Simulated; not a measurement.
Input file:

```yaml
crystal:
  lattice:
    - [3.2726356085, 0.0, 0.0]
    - [0.0, 3.2726356085, 0.0]
    - [0.0, 0.0, 3.2726356085]
  atoms:
    - { symbol: Zr, position: [0.5, 0.5, 0.5] }
    - { symbol: Cu, position: [0.0, 0.0, 0.0] }
basis:
  ecutwfc: 420
kpoints:
  mp_grid: { grid: [14, 14, 14] }
hamiltonian:
  xc: pbe
scf:
  occupations: { method: gaussian, width: 0.1 }
output:
  forces: true
  stress: true
  eigenvalues: true
  populations: true
```

Launched with
```bash
dft run input.yaml --threads 1 --pin off --max-ram 1331MiB --backend cpu --events-out ev --progress --plain --runs-dir out
```

Computed with an electronic-structure code, DFT PBE, scalar-relativistic, plane waves, PAW.

Abridged output:

```
Pseudopotentials: kind: paw
Pseudopotential: Zr, paw, valence charge 12, recommended cutoff 420 eV (normal)
Pseudopotential: Cu, paw, valence charge 19, recommended cutoff 420 eV (normal)
Functional definition: PBE
Crystal: 2 atoms, lattice volume = 35.050 Å³
Basis set: ecut = 420 eV, 691 PW (Γ), exchange–correlation on 48×48×48 points (8 copies of the dense FFT grid, shifted against one another)
Bands: 20, of which v1, the nominal top of the filled ones, is band 16 counted from 1 (15 counted from 0)
Symmetry: 48 space group operations
Space group: Pm-3m (ITA 221), of the structure as read, at distance tolerance 3.3e-5 Å
k-points: 120 of 2744
Initial density: superposition of atomic densities (neutral atoms: chi_scale 0, normalization atom), corrected by the library's trained network
Initial wavefunctions: pseudopotential atomic-orbital guess
Functional: x = pbe(κ = 0.804, μ = 0.21951497), c = pbe(β = 0.06672455)
SCF iter   1: F=—  HF=-10809.256922 eV  |F-HF|=—  |Δ(HF+E_count)|=         —  Δρ=2.64e-3  dr2=1.38e-3  ethr=1.77e-3  ⟨swp⟩=4.1  Hψ=9158  notcnv=0
SCF iter   2: F=—  HF=-10809.257055 eV  |F-HF|=—  |Δ(HF+E_count)|=   1.33e-4  Δρ=7.42e-4  dr2=1.79e-4  ethr=4.44e-6  ⟨swp⟩=2.0  Hψ=4702  notcnv=0
SCF iter   3: F=—  HF=-10809.257048 eV  |F-HF|=—  |Δ(HF+E_count)|=   6.97e-6  Δρ=2.73e-4  dr2=1.55e-5  ethr=5.77e-7  ⟨swp⟩=2.0  Hψ=3573  notcnv=0
SCF iter   4: F=—  HF=-10809.257063 eV  |F-HF|=—  |Δ(HF+E_count)|=   1.48e-5  Δρ=4.62e-5  dr2=3.89e-7  ethr=5.00e-8  ⟨swp⟩=2.2  Hψ=3356  notcnv=0
SCF iter   5: F=-10809.257063 eV  HF=-10809.257063 eV  |F-HF|=6.36e-9  |Δ(HF+E_count)|=   2.61e-7  Δρ=1.26e-5  dr2=2.73e-8  ethr=1.26e-9  ⟨swp⟩=2.0  Hψ=3313  notcnv=0
SCF iter   6: F=-10809.257063 eV  HF=-10809.257063 eV  |F-HF|=1.35e-10  |Δ(HF+E_count)|=   6.80e-9  Δρ=1.02e-6  dr2=1.29e-10  ethr=8.82e-11  ⟨swp⟩=2.4  Hψ=8269  notcnv=0
SCF 1 converged in 6 iterations: F = -10809.257063 eV  dr2 = 1.29e-10
SCF converged after 6 iterations
Free energy (F): -10809.257063 eV
Harris-Foulkes:  -10809.257063 eV  (|F-HF|=1.35e-10)
Internal energy: -10809.242820 eV  (E = F + TS)
E sigma→0 (E₀):  -10809.249942 eV
Entropy (-TS):   -0.014243 eV (-7.122 meV/atom)
Fermi energy:    14.959765 eV
--- Per-component energies (eV) ---
  E_band       = -485.246152
  E_kinetic    = 632.288740
  E_local      = -5420.018017  (includes V_loc(G=0)·N_el)
  E_nonlocal   = 464.926104
  E_hartree    = 2334.729415
  E_xc         = -251.482447
  E_vxc        = -306.824031  (∫ρ·V_xc dr)
  E_paw        = -4612.933845  (= ΣΔE_a)
  E_vpaw       = -525.078368  (= ΣTr[D̂ρ^β])
  E_aug_tail   = 0.000305  (compensation charges beyond the density's cutoff)
  E_ewald      = -3956.753074
  E_smearing   = -0.014243  (= −TS)
--- Forces (eV/Å), atoms counted from 1 ---
  atom   1  Zr     0.00000000     0.00000000     0.00000000
  atom   2  Cu     0.00000000     0.00000000     0.00000000
--- Stress (GPa, compression-positive) ---
       -0.191494       0.000000       0.000000
        0.000000      -0.191494       0.000000
        0.000000       0.000000      -0.191494
  P = ⅓ Tr σ = -0.1915 GPa (-1.915 kbar)
--- Band table (eV; the first three rows and the last of 120) ---
  k-point 0: bands = ["-97.9276", "-55.2845", "-55.2845", "-55.2845", "-33.9016", "-11.7270", "-11.7270", "-11.7270", "7.8040", "10.9267", "10.9267", "12.0036", "12.0036", "12.0036", "14.8783", "14.8783", "18.8584", "18.8584", "18.8584", "21.7665"]
  k-point 1: bands = ["-97.9276", "-55.2846", "-55.2845", "-55.2845", "-33.8997", "-11.7503", "-11.7251", "-11.7251", "7.8975", "10.9544", "10.9641", "12.0003", "12.0003", "12.0100", "14.8587", "14.8995", "18.5719", "18.5719", "18.8524", "21.4329"]
  k-point 2: bands = ["-97.9276", "-55.2849", "-55.2845", "-55.2845", "-33.8945", "-11.8151", "-11.7199", "-11.7199", "8.1714", "11.0341", "11.0662", "11.9916", "11.9916", "12.0280", "14.8012", "14.9311", "17.9709", "17.9709", "18.8357", "20.7034"]
  k-point 119: bands = ["-97.9273", "-55.2864", "-55.2864", "-55.2864", "-33.7917", "-12.0580", "-12.0580", "-12.0580", "11.6886", "11.6886", "11.6886", "12.4298", "12.4298", "12.6127", "12.6127", "12.6127", "17.5118", "20.1885", "20.1885", "21.9428"]
--- Löwdin populations: 2 sites ---
  site symbol q [e]
     0     Zr     12.1344
     1     Cu     18.6160
  spilling = 0.008051 (of n_electrons = 31.000000)
```

The run converged.

Run time: the PBE single point behind this (2 atoms in its input) took 4.9 s of wall time on one thread (processor not recorded). The program was a development build.
